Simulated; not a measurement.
# Si (diamond): from the first guess to the electronic structure

Task: find the zero-pressure cell of Si (diamond) and describe its electrons. Whether the element takes this structure at low temperature is a separate question.

Method: DFT LDA, scalar-relativistic, plane waves, PAW.

### Step 1. The system as given

The structure is cubic, space group Fd-3m (No. 227). Conventional cell: a = 5.430 Å, b = 5.430 Å, c = 5.430 Å, α = 90.00°, β = 90.00°, γ = 90.00°. Si (site symmetry -43m) is surrounded by 4 Si at 2.35 Å.

As a file:

```
CELL_PARAMETERS angstrom
0.00000 2.71500 2.71500
2.71500 0.00000 2.71500
2.71500 2.71500 0.00000
ATOMIC_POSITIONS crystal
Si 0.50000 0.50000 0.50000
Si 0.75000 0.75000 0.75000
```

### Step 2. The first run

The input, input.yaml:

```yaml
crystal:
  lattice:
    - [0.0, 2.715, 2.715]
    - [2.715, 0.0, 2.715]
    - [2.715, 2.715, 0.0]
  atoms:
    - { symbol: Si, position: [0.5, 0.5, 0.5] }
    - { symbol: Si, position: [0.75, 0.75, 0.75] }
basis:
  ecutwfc: 420
  ecutrho_ratio: 4
kpoints:
  mp_grid: { grid: [14, 14, 14] }
hamiltonian:
  xc: lda
scf:
  occupations: { method: gaussian, width: 0.05 }
output:
  forces: true
  stress: true
  eigenvalues: true
```

Further steps of the session: A step to a new volume; Next volume: 19.705 Å³/atom; A single point with the electronic structure.

Q: Predict the outcome of this session. Wanted: space group; conventional cell; volume; pressure; gap.

As calculated:

| quantity | value |
| --- | --- |
| space group | Fd-3m (No. 227) |
| conventional cell | a = 5.402 Å, b = 5.402 Å, c = 5.402 Å, α = 90.00°, β = 90.00°, γ = 90.00° |
| volume | 19.705 Å³/atom |
| pressure | 0.00 GPa |
| gap | 0.44 eV on the path, indirect |

What this shows: Over the 3 runs shown the cell moved from 20.01 to 19.71 Å³/atom, a change of -1.5 %, where the pressure is zero within 0.01 GPa. It has an indirect gap of 0.44 eV on the path (valence top at Γ, conduction bottom between Γ and X); the top 1 eV of the valence band is led by Si 3p (98 % of the projected weight), the lowest 1 eV of the conduction band by Si 3p (68 % of the projected weight, then Si 3s with 32 %). It is the Kohn-Sham gap of a semilocal functional; such gaps usually fall short of measured ones. A measured gap of Si is 1.12 eV (indirect; 300 K; “Enhanced near-infrared absorber: two-step fabricated structured black silicon and its device application”, 2018, pmc:6179974); the calculated 0.44 eV misses it by -60.4 %.

**Sources of the measured values.**

Silicon, diamond-cubic phase (Si-I, Fd-3m): measured properties

Q: What are the lattice dimensions?
A: X-ray diffraction at room temperature on 99.999% pure silicon compressed in helium gives a zero-pressure volume of 20.021 ± 0.001 Å³ per atom from a Vinet fit [2]. A Birch–Murnaghan fit to the same data gives about 0.01 Å³ less [2], so the choice of equation outweighs the quoted error. EXAFS on a reference crystal gives a Si–Si distance of 2.355 ± 0.003 Å [8]. A static calculation omits zero-point expansion, which enlarges the volume by roughly 0.5%; thermal expansion up to room temperature adds much less.

Q: How stiff is the crystal?
A: Phonon imaging of an undoped [100] platelet at ambient conditions gives C₁₁ = 165.7, C₁₂ = 63.9 and C₄₄ = 79.5 GPa, from a fit that leaves out the undetected fast transverse mode [6]. At 7.75 GPa the constants are 196.9, 104 and 80 GPa [6]. The ambient set implies a bulk modulus near 98 GPa, the usual value. The Vinet fit gives 101.5 ± 0.3 GPa with a pressure derivative of 3.43 ± 0.05 [2]; this derivative is unusually low (about 4.2 is usual), and since the two parameters are correlated, they are best used together. For the third-order combination C₁₁₁ + 2C₁₁₂, phonon imaging gives −1860 GPa, beside −1854 and −1729 GPa quoted from earlier experiments [6].

Q: What is the band gap?
A: The indirect optical gap is 1.1230 ± 0.0023 eV at 293 K, measured by transmittance on a non-irradiated, high-resistivity phosphorus-doped crystal [1]. It is the intercept of a straight line fitted to the square root of the absorption coefficient between 1.2 and 1.3 eV [1], so it still contains phonon and exciton energies. Electron–phonon coupling places the gap below that of a static lattice: zero-point motion lowers it by roughly 0.06 eV, and warming to room temperature by roughly another 0.05 eV.

Q: What other spectroscopic values are there?
A: Second-derivative ellipsometry at room temperature places the E₁ and E₂ critical points at 3.4 and 4.3 eV; the silicon wafer lay under a suboxide layer, and the source assigns both features to the wafer [4]. The refractive index, derived from reflectance, is 3.476 ± 0.014 at 1543 nm and 3.441 ± 0.025 at 2140 nm [3]. At 2504 and 3011 nm it is 3.31 and 3.30, each ± 0.16 [3]; this apparent drop lies within the error and should not be read as dispersion. The Raman line of a silicon substrate beneath ReS₂ lies at 520.7 cm⁻¹ at room temperature [5]. In photoemission from clean p-type Si(100), the Si 2p level lies 98.90 ± 0.05 eV below the valence-band edge, which was found by linear extrapolation [7].

Q: Up to what pressure does this phase persist?
A: On compression in helium at room temperature, diffraction peaks of the β-tin and Imma phases appear at 13.1 GPa, alongside those of the diamond phase [2]. This is an onset on loading, and the equilibrium transition pressure may be lower.

Sources

[1] "Influence of radiation damage on the absorption of near-infrared light in silicon" (2019, arXiv:1905.03874)
[2] "Quasi-hydrostatic equation of state of silicon up to 1 megabar at ambient temperature" (2019, doi:10.1038/s41598-019-51931-1)
[3] "Tunable Optical Coherence Tomography in the Infrared Range Using Visible Photons" (2017, arXiv:1710.02343)
[4] "Investigation of physical and electrical properties of a suboxide layer at Si/Si-hexafluoride interface" (2024, doi:10.1038/s41598-024-63377-1)
[5] "Raman vibrational spectra of bulk to monolayer ReS2 with lower symmetry" (2015, arXiv:1502.02835)
[6] "Equation of State, Stability, Anisotropy and Nonlinear Elasticity of Diamond-Cubic (ZB) Silicon by Phonon Imaging at High Pressure" (2010, arXiv:1007.2730)
[7] "Effects of Annealing Ambient on the Characteristics of LaAlO3 Films Grown by Atomic Layer Deposition" (2017, doi:10.1186/s11671-017-1889-z)
[8] "High resolution scanning tunnelling microscopy and extended x-ray-absorption fine structure study of the (533) silicide structure on Cu(001)" (2013, arXiv:1308.2076)

“Enhanced near-infrared absorber: two-step fabricated structured black silicon and its device application”, 2018, pmc:6179974 reports, for a bulk crystal of Si at 300 K: band gap 1.12 eV (indirect).

Time and hardware: 4 timed runs behind this (LDA single point; inputs of 2 atoms) took 1.1 to 13 s of wall time each, on 4 threads (processor not recorded). The program was a development build.
